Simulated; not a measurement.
What does this script print? It uses an electronic-structure code through its Python package.

`liznps4.extxyz`
```text
7
Lattice="-2.869 2.869 4.457 2.869 -2.869 4.457 2.869 2.869 -4.457" Properties=species:S:1:pos:R:3 pbc="T T T"
Li    0.00000000    0.00000000    4.45700000
Zn    0.00000000    0.00000000    0.00000000
P    -0.00000000    2.86900000    2.22850000
S     1.64967500   -1.27842640    5.65860720
S     1.59057360    1.21932500   -1.20160720
S     1.21932500    4.14742640    1.20160720
S     1.27842640    1.64967500    3.25539280
```

`scf_liznps4.py`:
```python
"""Single point of LiZnPS4."""

import dft
import numpy as np

cell = dft.Crystal.from_extxyz("liznps4.extxyz")

# the calculation
setup = (
    cell.calculation()
    .accuracy("low")
    .pseudopotentials("nc")
    .scf(max_iterations=150)
    .kpoints(3)
    .functional("rpbe")
    .occupations("fixed")
    .compute(forces=True, band_table=True)
)
def show(event):
    row = event["data"]
    if event["event"] == "scf_iter" and row.get("free_energy_ev") is not None:
        print(f"  iteration {row['iter']:3d}  F = {row['free_energy_ev']:.6f} eV  residual {row['dr2_ev']:.2e}")


done = setup.session().plan().execute(on_event=show)
r = done.report

print(f"free energy      {r['free_energy_ev']:.5f} eV")
print(f"per atom         {r['free_energy_ev'] / len(done.lattice.sites):.5f} eV")
print(f"SCF iterations   {r['n_iterations']}  (converged: {r['converged']})")

# forces in eV per angstrom
forces = np.array(r["forces_ev_ang"])
norms = np.linalg.norm(forces, axis=1)
print("largest force {:.4f} eV/A on atom {}".format(norms.max(), norms.argmax()))
print(np.array2string(forces, precision=4, suppress_small=True))

used = r["setup"]
print("cutoffs (eV):", used["ecut_ev"], used["ecutrho_ev"], " FFT grid:", used["fft_dense"])
print("cell volume {:.3f} A^3, {} symmetry operations".format(used["cell_volume_ang3"], used["n_sym_ops"]))

edges = r.get("band_edges_ev")
if edges:
    print(f"band edges on the mesh: {edges[0]:.3f} and {edges[1]:.3f} eV, gap {edges[1] - edges[0]:.3f} eV")
else:
    print("no band edges reported; Fermi level", round(r["fermi_energy_ev"], 3), "eV")
```

Output of `python scf_liznps4.py`:
```text
DeckWarning: basis.ecutwfc = 1142.878222 eV, auto-derived from the records' recommended cutoffs: set by Zn (normal level)
  iteration   9  F = -7278.687401 eV  residual 1.39e-08
free energy      -7278.68740 eV
per atom         -1039.81249 eV
SCF iterations   9  (converged: True)
largest force 0.2705 eV/A on atom 5
[[-0.      0.      0.    ]
 [ 0.      0.     -0.    ]
 [-0.      0.      0.    ]
 [-0.2418 -0.1121 -0.0462]
 [-0.1121  0.2418  0.0462]
 [ 0.2418  0.1121 -0.0462]
 [ 0.1121 -0.2418  0.0462]]
cutoffs (eV): 1142.878222 3428.634666  FFT grid: [64, 64, 64]
cell volume 146.745 A^3, 4 symmetry operations
band edges on the mesh: 4.077 and 7.353 eV, gap 3.276 eV
```
(Warnings from the package without file and line.)

What to keep in mind:
- These settings explore the input space; cutoff and mesh may be short of convergence.
- Along an axis with an odd division the mesh misses the point at one half; a gap read on a finite mesh is an upper bound on this functional's gap.
- Semilocal gaps usually lie well under measured ones.
- Such functionals run on norm-conserving files made under PBE, which can move pressures by some GPa.
- The k-point mesh is coarse, and energy and stress weren't tested for convergence.
- The starting cell is as deposited in a crystallographic database; the results hold for this polymorph, which needn't be the stable one.
- Gaps and levels are Kohn-Sham values on a finite set of k-points.
- Cost: roughly 6 core-seconds.

(Lines on the test bed's own set-up are left out of the output.)
